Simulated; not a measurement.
La, dhcp: geometry optimisation

These are results of an electronic-structure code, DFT, BLYP, plane waves (420 eV) with PAW, scalar-relativistic, not measurements. (PAW data from PBE, frozen cores regenerated.)

k-point mesh 10×10×3, Fermi-Dirac smearing 0.05 eV, starting moments 1.00 ×4 μB. Cell and atoms relax.

Starting structure:

```cif
data_structure
_symmetry_space_group_name_H-M 'P 1'
_symmetry_Int_Tables_number 1
_cell_length_a 3.7700
_cell_length_b 3.7700
_cell_length_c 12.1590
_cell_angle_alpha 90.000
_cell_angle_beta 90.000
_cell_angle_gamma 120.000
_cell_volume 149.66
loop_
_atom_site_label
_atom_site_type_symbol
_atom_site_fract_x
_atom_site_fract_y
_atom_site_fract_z
_atom_site_occupancy
La1 La 0.00000 0.00000 0.00000 1
La2 La 0.00000 0.00000 0.50000 1
La3 La 0.33333 0.66667 0.75000 1
La4 La 0.66667 0.33333 0.25000 1
```

Q: What cell does the relaxation end in?

A: P6_3/mmc with a = 3.862 Å, c = 12.390 Å (c/a = 3.208); 40.02 Å³ per atom against 37.42 at the start (7.0 %).

Q: How much energy does the relaxation gain?

A: 15.3 meV per atom.

Path of the relaxation (the plane waves are chosen anew near the end, which can shift the energy a little):

| step | E − E(final) (meV/atom) | V (Å³/atom) | P (GPa) | max force (eV/Å) |
| --- | --- | --- | --- | --- |
| 0 | 15.27 | 37.416 | 1.91 | 0.000 |
| 1 | 0.74 | 39.499 | 0.36 | 0.000 |
| 2 | 0.13 | 40.019 | 0.02 | 0.000 |
| 3 | 0.00 | 40.019 | 0.03 | 0.000 |

Q: Which magnetic state does it end in?

A: non-magnetic.

Run time: the BLYP relaxation behind this (4 atoms in its input) took 18 s of wall time on 4 threads (processor not recorded). The program was a development build.
